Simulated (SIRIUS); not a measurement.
Here is a SIRIUS 7.10.0 calculation.

sirius.json

```json
{
  "control": {
    "processing_unit": "cpu",
    "verbosity": 2,
    "num_bands_to_print": 23,
    "print_forces": true,
    "print_stress": true
  },
  "parameters": {
    "electronic_structure_method": "pseudopotential",
    "xc_functionals": ["XC_GGA_X_PBE", "XC_GGA_C_PBE"],
    "gk_cutoff": 9.2,
    "pw_cutoff": 18.4,
    "ngridk": [7, 7, 5],
    "shiftk": [0, 0, 0],
    "smearing": "fermi_dirac",
    "smearing_width": 0.0018374661,
    "num_bands": 23,
    "num_mag_dims": 0,
    "num_dft_iter": 100,
    "energy_tol": 1e-08,
    "density_tol": 1e-06
  },
  "iterative_solver": {
    "type": "davidson",
    "min_tolerance": 1e-09,
    "tolerance_scale": [0.1, 0.25]
  },
  "mixer": {
    "type": "anderson",
    "beta": 0.7,
    "max_history": 8
  },
  "settings": {
    "tol_ne": 1e-10,
    "pseudo_grid_cutoff": 6.5
  },
  "unit_cell": {
    "lattice_vectors": [
      [3.125837556718, -4.425007259863, 0.0],
      [3.125837556718, 4.425007259863, 0.0],
      [0.0, 0.0, 7.865839484843]
    ],
    "atom_coordinate_units": "lattice",
    "atom_types": ["Ta", "Ru"],
    "atom_files": {
      "Ru": "Ru.json",
      "Ta": "Ta.json"
    },
    "atoms": {
      "Ta": [
        [0.5, 0.5, 0.5]
      ],
      "Ru": [
        [0.0, 0.0, 0.0]
      ]
    }
  }
}
```

Potentials or basis: PseudoDojo 0.4.1 PBE standard (scalar relativistic).

Run with:

```bash
$ upf_to_json Ru.upf
$ upf_to_json Ta.upf
$ OMP_NUM_THREADS=1 sirius.scf --input=sirius.json --output=out.json --task=0
```

What does it give for the pressure?

-0.3 GPa.

Estimate the band gap on the k mesh.

none (metal or under the smearing width).

Stress tensor (GPa, compression positive):
```
 1.38  0.00  0.00
 0.00 -1.11  0.00
 0.00  0.00 -1.15
```

The run has no spin-orbit coupling, so splittings on Ta are missing.

Run time: the PBE single point behind this (2 atoms in its input) took 70 s on one thread of Arm Neoverse V2. The host was shared with other jobs.
